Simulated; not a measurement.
**ThSb: frozen-core PAW against all-electron methods**

```
CELL_PARAMETERS angstrom
0.00000 3.17491 3.12741
3.17491 0.00000 3.12741
3.17491 3.17491 0.00000
ATOMIC_POSITIONS crystal
Th 0.00000 0.00000 0.00000
Sb 0.50000 0.50000 0.50000
```

Atoms are numbered in the order listed.

The conventional cell has a = 4.490 Å, b = 4.490 Å, c = 6.255 Å, α = 90.00°, β = 90.00°, γ = 90.00°. Th (atom 1) is surrounded by 6 Sb at 3.13 to 3.17 Å. Sb (atom 2) has 6 Th at 3.13 to 3.17 Å as nearest neighbours.

The cell is COD entry 9008745, as deposited and not checked against the literature; nothing was relaxed. The listed cell was then made from it by scaling, straining or moving an atom.

No spin–orbit coupling, which matters for the heavy atoms here.

All numbers are computed: DFT, PBE, PAW with the program's default frozen-core files, scalar-relativistic; DFT, PBE, all-electron PAW with datasets made for the crystal, scalar-relativistic; DFT, PBE, all-electron LAPW, scalar-relativistic.

For PAW: a Γ-centred 10×10×10 k mesh, Fermi–Dirac smearing of 0.05 eV, cutoff 420 eV, no spin polarisation. The crystal-made all-electron datasets (AE datasets) take a cutoff of 280 eV at this cell. LAPW targets a basis error of 0.5 meV/atom. The runs share mesh, smearing and spin set-up. Plane-wave (PAW) pressures include the program's estimate of the Pulay term.

Stress and pressure are positive in compression.

The change that made this cell: z strained by -1 % at fixed volume.

No spin–orbit coupling: at heavy atoms the gradients can be off by tens of per cent for that reason.

In a metal, gradients converge slowly with the k mesh: the values move by tens of per cent from one mesh to another, at times in sign, so only the comparison on one mesh counts.

```
                             quantity    PAW  AE datasets  LAPW
                       pressure (GPa)   2.13         2.17  2.17
                      stress xx (GPa)   1.08         1.12  1.12
                      stress zz (GPa)   4.24         4.28  4.28
field gradient Vzz at Th1 (10²¹ V/m²)  -5.36        -5.39     –
field gradient Vzz at Sb2 (10²¹ V/m²)  -2.52        -2.51     –
```

PAW's pressure differs from the LAPW value by -0.04 GPa.

Run times: 3 timed runs behind this (inputs of 2 atoms) needed 7.9 to 18 s of wall time each, on one thread of Intel Xeon 6975P-C (Granite Rapids), where recorded. Launch command of the longest: `dft run input.yaml --threads 1 --pin off --max-ram 2048MiB --backend cpu --events-out ev --progress --plain --runs-dir out`. Some hosts were shared with other jobs. The program was a development build.
